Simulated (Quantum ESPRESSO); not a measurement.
TeWS in Quantum ESPRESSO: the effect of functional

TeWS, a slab with vacuum:

```
S Te W
1.0
     3.35967    0.00000    0.00000
    -1.67984    2.90956    0.00000
     0.00000    0.00000   23.96888
S Te W
2 2 2
Direct
  0.66667 0.33333 0.08709
  0.66667 0.33333 0.21379
  0.33333 0.66667 0.53077
  0.33333 0.66667 0.37207
  0.33333 0.66667 0.15044
  0.66667 0.33333 0.45144
```

Alike in all runs:

| Item | Value |
| --- | --- |
| Program | Quantum ESPRESSO 7.5 |
| Task | single point |
| Potentials or basis | PseudoDojo 0.4 SR PBEsol stringent |
| Cutoff | 1225 eV |
| Density cutoff | 4898 eV |
| k mesh | 3 × 3 × 1 |
| Occupations | gaussian, width 0.05 eV |
| Spin | collinear spin, ferromagnetic start |
| Starting moments | [0.0, 0.0, 0.0, 0.0, 2.0, 2.0] μB |
| Hubbard terms | W d U = 7 eV |

```csv
functional,largest force (eV/Å)
LDA,?
PBEsol,1.99
PBE,2.37
revPBE,2.51
RPBE,2.57
PW91,2.37
```

Q: What does the run with functional LDA give?

A: Largest force 0.78 eV/Å.

Caveats: all runs use coarse meshes; the potentials were made for another functional, which shifts forces and pressure (some runs).

Wall time of the runs with 6 atoms in the input: PBE+U single point, 5.1 min; revPBE+U single point, 5.1 min; RPBE+U single point, 5.2 min; PW91+U single point, 5.2 min; PBEsol+U single point, 5.3 min; LDA+U single point, 9.3 min. They ran on 2 MPI ranks of Arm Neoverse N1. This isn't a like-for-like benchmark. The hosts were shared with other jobs.
